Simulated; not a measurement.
CrB2:

```
Cr B
1.0
     2.97000    0.00000    0.00000
    -1.48500    2.57210    0.00000
     0.00000    0.00000    3.07000
Cr B
1 2
Direct
  0.00000 0.00000 0.00000
  0.66667 0.33333 0.50000
  0.33333 0.66667 0.50000
```

- Program: an electronic-structure code
- Task: single point
- Functional: PBEsol
- Potentials or basis: all-electron LAPW, scalar-relativistic
- Cutoff: 325 eV (chosen from the basis error)
- Basis error allowed: 0.001 eV/atom
- k mesh: 10 × 10 × 9
- Occupations: fermi-dirac, width 0.05 eV
- Spin: collinear spin, ferromagnetic start
- Starting moments: [3.0, 0.0, 0.0] μB

On this cell: pressure -11.4 GPa; largest force under 0.003 eV/Å; net moment 1.15 μB per cell; site moments Cr +1.15; B -0.01 μB; band gap on the k mesh none (metal or under the smearing width).

The same run follows on a disturbed copy (atoms moved at random, drawn with an rms of 0.05 Å):

```xyz
3
Lattice="2.9700 0.0000 0.0000 -1.4850 2.5721 0.0000 0.0000 0.0000 3.0700" Properties=species:S:1:pos:R:3 pbc="T T T"
Cr   -0.0009    0.0522    0.0087
B     1.4756    0.8775    1.4885
B     0.0186    1.6813    1.5774
```

Question: What does the disturbed cell give?

Answer: The energy (extrapolated to zero smearing) moves by +21.7 meV/atom; pressure -10.7 GPa; largest force 1.298 eV/Å; net moment 1.10 μB per cell; site moments Cr +1.09; B -0.01 μB; band gap on the k mesh none (metal or under the smearing width).

Forces in eV/Å, atoms in the order of the input:
```
Cr   0.037 -0.515 -0.086
B    0.528 -0.586  0.478
B   -0.565  1.101 -0.391
```

Stress tensor (GPa, compression positive):
```
 -6.92  -1.68   0.03
 -1.68 -11.32  -0.07
  0.03  -0.07 -13.94
```

Caveats: a cell with one magnetic atom can't hold antiferromagnetic order, which such compounds often take.

Of two timed runs behind this (PBEsol single point; inputs of 3 atoms), the shorter needed 7.1 s of wall time and the longer 64 s, on 4 threads of Arm Neoverse V2. Launch command: `dft run input.yaml --threads 4 --pin off --max-ram 12288MiB --backend cpu --events-out ev --progress --plain --runs-dir out`. The hosts were shared, and the program was a development build.
